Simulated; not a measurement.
A plane-wave DFT run (scalar-relativistic PAW potentials unless the input names others): input and command.

```yaml
crystal:
  lattice:
    - [3.0950015819, 0.0, 0.0]
    - [-1.547500791, 2.6803499947, 0.0]
    - [0.0, 0.0, 4.4530692771]
  atoms:
    - { symbol: Ti, position: [0.6666666667, 0.3333333333, 0.25] }
    - { symbol: Ti, position: [0.3333333333, 0.6666666667, 0.75] }
basis:
  ecutwfc: 420
kpoints:
  mp_grid: { grid: [12, 12, 8] }
hamiltonian:
  xc: pbe
scf:
  occupations: { method: gaussian, width: 0.1 }
  convergence: { dr2_threshold: 1.0e-16 }
  max_iter: 80
output:
  forces: true
  eigenvalues: true
  stress: true
```

```bash
dft run input.yaml --threads 8 --pin off --max-ram 20480MiB --backend cpu --events-out ev --progress --plain --runs-dir out
```

Abridged log:
```
Basis set: ecut = 420 eV, 723 PW (Γ), exchange–correlation on 48×48×60 points (8 copies of the dense FFT grid, shifted against one another)
Bands: 16, of which v1, the nominal top of the filled ones, is band 12 counted from 1 (11 counted from 0)
Symmetry: 24 space group operations
k-points: 95 of 1152
SCF iter   1: F=—  HF=-4999.232667 eV  |F-HF|=—  |Δ(HF+E_count)|=         —  Δρ=6.87e-3  dr2=1.12e-2  ethr=1.77e-3  ⟨swp⟩=3.6  Hψ=6034  notcnv=0
SCF iter   2: F=—  HF=-4999.229588 eV  |F-HF|=—  |Δ(HF+E_count)|=   3.08e-3  Δρ=3.17e-3  dr2=2.82e-3  ethr=4.67e-5  ⟨swp⟩=1.0  Hψ=2280  notcnv=0
SCF iter   3: F=—  HF=-4999.229094 eV  |F-HF|=—  |Δ(HF+E_count)|=   4.94e-4  Δρ=3.46e-4  dr2=1.91e-5  ethr=1.18e-5  ⟨swp⟩=2.4  Hψ=2229  notcnv=0
SCF iter   4: F=—  HF=-4999.229036 eV  |F-HF|=—  |Δ(HF+E_count)|=   5.83e-5  Δρ=7.63e-5  dr2=1.61e-6  ethr=7.96e-8  ⟨swp⟩=2.0  Hψ=2501  notcnv=0
SCF iter   5: F=—  HF=-4999.229038 eV  |F-HF|=—  |Δ(HF+E_count)|=   2.72e-6  Δρ=1.88e-5  dr2=7.27e-8  ethr=6.72e-9  ⟨swp⟩=2.2  Hψ=2425  notcnv=0
SCF iter   6: F=—  HF=-4999.229038 eV  |F-HF|=—  |Δ(HF+E_count)|=   2.37e-8  Δρ=2.23e-6  dr2=9.47e-10  ethr=3.03e-10  ⟨swp⟩=2.3  Hψ=2134  notcnv=0
SCF iter   7: F=—  HF=-4999.229038 eV  |F-HF|=—  |Δ(HF+E_count)|=  4.29e-10  Δρ=1.36e-7  dr2=3.02e-12  ethr=3.95e-12  ⟨swp⟩=2.4  Hψ=2167  notcnv=0
SCF iter   8: F=—  HF=-4999.229038 eV  |F-HF|=—  |Δ(HF+E_count)|=  1.82e-12  Δρ=1.40e-8  dr2=1.72e-14  ethr=1.26e-14 (applied; sched 1.00e-12)  ⟨swp⟩=2.3  Hψ=2696  notcnv=0  defer=4
SCF iter   9: F=—  HF=-4999.229038 eV  |F-HF|=—  |Δ(HF+E_count)|=  2.73e-12  Δρ=2.13e-9  dr2=1.64e-15  ethr=7.18e-17 (applied; sched 1.00e-12)  ⟨swp⟩=2.7  Hψ=2756  notcnv=0  defer=4
SCF iter  10: F=-4999.229038 eV  HF=-4999.229038 eV  |F-HF|=0.00e0  |Δ(HF+E_count)|=  9.09e-13  Δρ=1.53e-10  dr2=7.73e-18  ethr=1.00e-12  ⟨swp⟩=1.1  Hψ=4651  notcnv=0
SCF 1 converged in 10 iterations: F = -4999.229038 eV  dr2 = 7.73e-18
SCF converged after 10 iterations
Free energy (F): -4999.229038 eV
Harris-Foulkes:  -4999.229038 eV  (|F-HF|=0.00e0)
Internal energy: -4999.215887 eV  (E = F + TS)
E sigma→0 (E₀):  -4999.222463 eV
Entropy (-TS):   -0.013151 eV (-6.576 meV/atom)
Fermi energy:    12.455657 eV
--- Forces (eV/Å), atoms counted from 1 ---
  atom   1  Ti     0.00000000     0.00000000     0.00000000
  atom   2  Ti     0.00000000     0.00000000     0.00000000
--- Stress (GPa, compression-positive) ---
       -8.467978       0.000000       0.000000
        0.000000      -8.467978       0.000000
        0.000000       0.000000      -0.007904
  P = ⅓ Tr σ = -5.6480 GPa (-56.480 kbar)
```

One setting here is needlessly strict: a threshold far tighter than needed (scf.convergence.dr2_threshold: not typed → 1e-16). It leaves the result as it was and can only cost iterations: the run converged in 10 SCF iterations with an energy at zero smearing within 0.01 meV/atom of the reference's, pressure -5.65 GPa, largest force 0.000 eV/Å, no gap on the mesh. A reference run on usual settings, whose relaxation ended at this geometry, converged, and the end of its own relaxation has pressure -5.65 GPa, largest force 0.000 eV/Å, no gap on the mesh (its cell was held, or driven to that pressure on purpose).

It took 0.41 s on 8 threads of Intel(R) Xeon(R) 6975P-C (Granite Rapids), on a shared host, peak memory 0.41 GiB.